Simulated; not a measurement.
**Nb3Si (Pm-3m): convergence test of the plane-wave cutoff in Python**

How high a cutoff does Nb3Si (Pm-3m) need? The task is a convergence test of the plane-wave cutoff, for Nb3Si (Pm-3m).

Computed with the Python package of the program. Level of theory: DFT PBE, plane waves, PAW.

### Step 1. The structure

It takes space group Pm-3m (No. 221, cubic). The conventional cell has a = 4.220 Å, b = 4.220 Å, c = 4.220 Å, α = 90.00°, β = 90.00°, γ = 90.00°. Nb (site symmetry 4/mmm) is surrounded by 8 Nb at 2.98 Å and 4 Si at 2.98 Å. Si (site symmetry m-3m) is surrounded by 12 Nb at 2.98 Å.

The script holds or builds the structure itself.

### Step 2. The code

Contents of nb3si_ecut.py:

```python
import dft as az
from ase import Atoms
import pandas as pd

atoms = Atoms(
    ["Nb", "Nb", "Nb", "Si"],
    scaled_positions=[
        (0.0, 0.5, 0.5),
        (0.5, 0.0, 0.5),
        (0.5, 0.5, 0.0),
        (0.0, 0.0, 0.0),
    ],
    cell=[
        (4.22, 0.0, 0.0),
        (0.0, 4.22, 0.0),
        (0.0, 0.0, 4.22),
    ],
    pbc=True,
)
xtal = az.Crystal.from_ase(atoms)

model = xtal.calculation()
model = model.functional(az.Functional.PBE).kpoints(spacing=0.32)
model = model.occupations("cold", width=0.1)

rows = []
for value in [250, 325, 400, 475]:
    summary = model.basis(value).run().report
    rows.append((value, summary["free_energy_ev"] / len(summary["lattice"]["sites"]), summary["n_iterations"], summary["n_pw"]))

table = pd.DataFrame(rows, columns=["cutoff (eV)", "F/atom (eV)", "iterations", "plane waves"])
print(table.round(5).to_string(index=False))

for row in rows[:-1]:
    shift = 1000 * (row[1] - rows[-1][1])
    print(f"{row[0]}: {shift:+.2f} meV/atom" + ("  (within 2 meV)" if abs(shift) < 2 else ""))
```

### Step 3. Launch

Started as:

```bash
$ python nb3si_ecut.py
```

The log of the run:

```text
DeckWarning: basis.ecutwfc = 250 eV is below the records' recommended 420 eV, and the density's cutoff is lower with it unless basis.ecutrho_ratio is high enough to keep the records' density cutoff: compare with a run at a higher cutoff
DeckWarning: basis.ecutwfc = 325 eV is below the records' recommended 420 eV, and the density's cutoff is lower with it unless basis.ecutrho_ratio is high enough to keep the records' density cutoff: compare with a run at a higher cutoff
DeckWarning: basis.ecutwfc = 400 eV is below the records' recommended 420 eV, and the density's cutoff is lower with it unless basis.ecutrho_ratio is high enough to keep the records' density cutoff: compare with a run at a higher cutoff
 cutoff (eV)  F/atom (eV)  iterations  plane waves
         250  -3573.06769           6          691
         325  -3573.31285           5         1021
         400  -3573.32177           5         1357
         475  -3573.32240           5         1791
250: +254.71 meV/atom
325: +9.55 meV/atom
400: +0.63 meV/atom  (within 2 meV)
```

(Warnings from the package without file and line.)

Run time: 3.5 s. Hardware: 1 thread of Arm Neoverse V2, shared host; peak memory 0.41 GiB.

### Step 4. What each run gave

One row for each of the 4 runs:

```csv
run,cutoff (eV),energy from run 4 (meV/atom),SCF cycles,CPU time (s)
1,250,254.71,6,0.55
2,325,9.55,5,0.55
3,400,0.63,5,0.72
4,475,0.00,5,0.82
```

Energies are free energies F = E - TS of the smeared occupations. 

### Step 5. Summary of results

| quantity | value |
| --- | --- |
| runs compared | 4 |
| last run but one, from the last | +0.63 meV/atom |
| within 5 meV/atom of the last run from | 400 |

In words: Runs 1, 2, 3: each has a cutoff under the recommended one; the sweep itself shows how far that matters. From 400 eV on it stays within 2 meV an atom of the value at 475 eV; the first row (250 eV) is off by 254.7 meV and the last but one by 0.63 meV. The energy falls steadily, as expected when plane waves are added. The mesh is modest for a metal, so energies can be off by several to tens of meV an atom and pressures by half a GPa or more; differences at equal mesh fare better. Shifts are counted from the last row, which is itself no proven limit.
